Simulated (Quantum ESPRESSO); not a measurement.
## CsH under changes of volume

One of the cells (32.401 Å³/atom); the others are scaled copies at fixed shape and fractional positions:

```
Cs H
1.0
     0.00000    3.18800    3.18800
     3.18800    0.00000    3.18800
     3.18800    3.18800    0.00000
Cs H
1 1
Direct
  0.00000 0.00000 0.00000
  0.50000 0.50000 0.50000
```

- Program: Quantum ESPRESSO 7.5
- Functional: PBE
- Potentials or basis: SSSP 1.3 efficiency PBE
- Cutoff: 816 eV
- Density cutoff: 6531 eV
- k mesh: 7 × 7 × 7
- Occupations: fermi-dirac, width 0.05 eV
- Spin: no spin polarisation

```csv
volume (Å³/atom),energy over the lowest point (meV/atom),pressure (GPa),gap on the mesh (eV)
30.457,7.45,0.9,2.52
31.105,?,?,?
31.753,1.96,0.4,2.56
32.401,0.58,0.2,2.58
33.049,0.00,0.0,2.59
33.697,0.16,-0.1,2.61
34.345,0.98,-0.3,2.62
```

Q: What does the run at 31.105 Å³/atom give?

A: Energy over the lowest point 4.22 meV/atom; pressure 0.7 GPa; gap on the mesh 2.54 eV.

Worked out: A Birch-Murnaghan fit of order 3 (a polynomial in V^(-2/3)) to the other rows has its minimum at 33.23 Å³/atom with B0 = V·E''(V) = 9.0 GPa and B' = 3.7. It gives 4.22 meV/atom at 31.105 Å³/atom, against the run's 4.22, and -dE/dV = 0.7 GPa, against 0.7. A straight line through the other rows of the gap, of slope 0.836 eV per unit of ln V (its deformation potential), gives 2.54 eV, against the run's 2.54.

Energies are extrapolated to zero smearing.

Caveats: spin-orbit coupling is left out, which moves the levels of the heavy elements; an odd mesh through Γ misses points on the zone boundary, where band edges often lie.

Cost: 7 timed runs behind this (PBE single point; inputs of 2 atoms) took 15 to 16 s of wall time each (median 16 s), on one thread of Arm Neoverse V2. Launch command: `OMP_NUM_THREADS=1 pw.x -in pw.in > pw.out`. The hosts were shared with other jobs, which can slow a run.
